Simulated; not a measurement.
**ThSi2 under changes of volume**

One of the cells (19.732 Å³/atom); the others are scaled copies at fixed shape and fractional positions:

```
CELL_PARAMETERS angstrom
4.01139 0.00000 0.00000
-2.00570 3.47397 0.00000
0.00000 0.00000 4.24795
ATOMIC_POSITIONS crystal
Th 0.00000 0.00000 0.00000
Si 0.66667 0.33333 0.50000
Si 0.33333 0.66667 0.50000
```

| Item | Value |
| --- | --- |
| Program | unnamed code |
| Functional | PBE |
| Potentials or basis | built-in PAW |
| Cutoff | 420 eV (not typed: the program's choice for these potentials) |
| k mesh | 8 × 8 × 6 |
| Occupations | fermi-dirac, width 0.05 eV |
| Spin | no spin polarisation |

```csv
volume (Å³/atom),energy over the lowest point (meV/atom),pressure (GPa)
18.572,?,?
18.959,42.50,9.9
19.345,22.40,6.9
19.732,9.12,4.2
20.119,1.83,1.9
20.506,0.00,-0.3
```

Question: What does the run at 18.572 Å³/atom give?

Answer: Energy over the lowest point 70.22 meV/atom; pressure 13.2 GPa.

Worked out: A Birch-Murnaghan fit of order 3 (a polynomial in V^(-2/3)) to the other rows has its minimum at 20.45 Å³/atom with B0 = V·E''(V) = 107 GPa and B' = 5.2 at fixed shape and positions, which overstates the stiffness. It gives 70.29 meV/atom at 18.572 Å³/atom, against the run's 70.22, and -dE/dV = 13.2 GPa, against 13.2.

Energies are extrapolated to zero smearing.

Cost: 6 timed runs behind this (PBE single point; inputs of 3 atoms) took 0.93 to 1.5 s of wall time each (median 1.3 s), on 2 threads of Intel Xeon Platinum 8488C (Sapphire Rapids). Launch command: `dft run input.yaml --threads 2 --pin off --max-ram 5120MiB --backend cpu --events-out ev --progress --plain --runs-dir out`. The hosts were shared, so the times are rough. The program was a development build.
